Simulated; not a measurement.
**LaHg: from pressures at one cell to lattice constants**

```cif
data_structure
_symmetry_space_group_name_H-M 'P 1'
_symmetry_Int_Tables_number 1
_cell_length_a 3.8979
_cell_length_b 3.8979
_cell_length_c 3.8979
_cell_angle_alpha 90.000
_cell_angle_beta 90.000
_cell_angle_gamma 90.000
_cell_volume 59.22
loop_
_atom_site_label
_atom_site_type_symbol
_atom_site_fract_x
_atom_site_fract_y
_atom_site_fract_z
_atom_site_occupancy
La1 La 0.50000 0.50000 0.50000 1
Hg1 Hg 0.00000 0.00000 0.00000 1
```

The runs use the primitive cell with vectors (3.898, 0.000, 0.000), (0.000, 3.898, 0.000), (0.000, 0.000, 3.898) Å, to which the k mesh refers.

Structure from Materials Project entry mp-734 (possibly hypothetical), not relaxed further.

Spin–orbit coupling is left out, though it moves levels of the heavy atoms by tenths of an eV or more.

All-electron LAPW, scalar-relativistic.

The runs use a Γ-centred 9×9×9 k mesh, Fermi–Dirac smearing of 0.05 eV, basis error target 1 meV/atom, no spin polarisation.

With PBE, a Birch–Murnaghan fit over five volumes gives V0 = 30.09 Å³/atom, B0 = 49.9 GPa and B0′ = 4.42. At the listed cell (29.61 Å³/atom) the functionals give these pressures:

```json
{"functional": "PBE", "P (GPa)": "0.84"}
{"functional": "LDA", "P (GPa)": "-4.14"}
{"functional": "PBEsol", "P (GPa)": "-2.30"}
{"functional": "r²SCAN", "P (GPa)": "0.17"}
```

(1) Taking the stiffness at this cell, B = B0 + B0′P = 53.6 GPa, to hold for all functionals, estimate each one's zero-pressure volume for this shape.

(2) A second LDA run at V/V(cell) = 0.96 gives -2.14 GPa. Use both LDA points to improve its estimate.

Results:

(1) Murnaghan's form from the cell, V0 = V (1 − B0′P/B)^(−1/B0′), gives LDA 27.71, PBEsol 28.47, r²SCAN 29.71 Å³/atom, against 30.09 for PBE; in length, LDA -2.7 %, PBEsol -1.8 %, r²SCAN -0.4 % from PBE. Each functional's own stiffness differs, by 20 to 30 % at times, and the shifts of volume are uncertain by as much.

(2) The mean modulus over that step is −ΔP/Δln V = 49 GPa. A Murnaghan curve with the same B0′ through both points has B0 = 63 GPa and V0 = 27.40 Å³/atom, which replaces the first estimate of 27.71.

Timing: 9 timed runs behind this (inputs of 2 atoms) took 10 to 24 s of wall time each (median 14 s), on one thread of Arm Neoverse V2 (where recorded). Launch command of the longest: `dft run input.yaml --threads 1 --pin off --max-ram 2048MiB --backend cpu --events-out ev --progress --plain --runs-dir out`. Some hosts were shared, and the program was a development build.
